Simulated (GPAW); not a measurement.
InAg3: relaxation of cell and atoms with PBEsol

InAg3:

```
In Ag
1.0
     4.14400    0.00000    0.00000
     0.00000    4.14400    0.00000
     0.00000    0.00000    4.14400
In Ag
1 3
Direct
  0.00000 0.00000 0.00000
  0.50000 0.50000 0.00000
  0.50000 0.00000 0.50000
  0.00000 0.50000 0.50000
```

| Item | Value |
| --- | --- |
| Program | GPAW 26.7.0 |
| Task | relaxation of cell and atoms |
| Functional | PBEsol |
| Potentials or basis | PAW data sets generated in the run's folder for this functional |
| Cutoff | 600 eV |
| Basis | pw |
| k mesh | 6 × 6 × 6 |
| Occupations | fermi-dirac, width 0.05 eV |
| Spin | no spin polarisation |
| Maxiter | 150 |
| Optimizer | BFGS |
| Fmax | 0.02 eV/Å |
| Max steps | 60 |
| Convergence | density=1e-05 forces=0.0001 |

```yaml
Relaxed_volume: 17.67 Å³/atom
Relaxed_cell: a = 4.134 Å, b = 4.134 Å, c = 4.134 Å, α = 90.00°, β = 90.00°, γ = 90.00°
Space_group_after_relaxing_to_0.05_Å: Pm-3m (No. 221)
Energy_gained_by_relaxing: 0.3 meV/atom
Ionic_steps: 3
Pressure_after_relaxing: 0.0 GPa
Band_gap_on_the_k_mesh: none (metal or under the smearing width)
```

Step by step:
```csv
step,energy change (eV),largest force (eV/Å),pressure (GPa),volume (Å³)
1,0.0000,0.0000,-0.72,71.16
2,-0.0002,0.0000,-0.63,71.10
3,-0.0011,0.0000,0.01,70.67
```

Final structure:
```
In Ag
1.0
     4.13444    0.00000    0.00000
     0.00000    4.13444    0.00000
     0.00000    0.00000    4.13444
In Ag
1 3
Direct
  0.00000 0.00000 0.00000
  0.50000 0.50000 0.00000
  0.50000 0.00000 0.50000
  0.00000 0.50000 0.50000
```

Levels at points of the mesh, in eV from the Fermi level:
```
           k point  band 29  band 30  band 31  band 32  band 33  band 34  band 35  band 36
(0.00, 0.00, 0.00)    -3.25    -3.25    -0.36    -0.36    -0.36     3.10     4.81     4.81
(0.50, 0.00, 0.00)    -4.30    -3.87    -3.25     3.23     3.23     3.41     4.30     4.30
(0.50, 0.50, 0.00)    -4.21    -3.15    -2.60    -1.70    -1.70     5.59     5.59     7.01
(0.50, 0.50, 0.50)    -3.49    -2.47    -2.47    -2.47    -0.90    -0.36     2.00     2.00
```

Wall time 100 s on 1 thread of Arm Neoverse V2, with other jobs on the host, peak memory 0.26 GiB.

Caveat: the real-space grid changes only in steps as the cell moves.
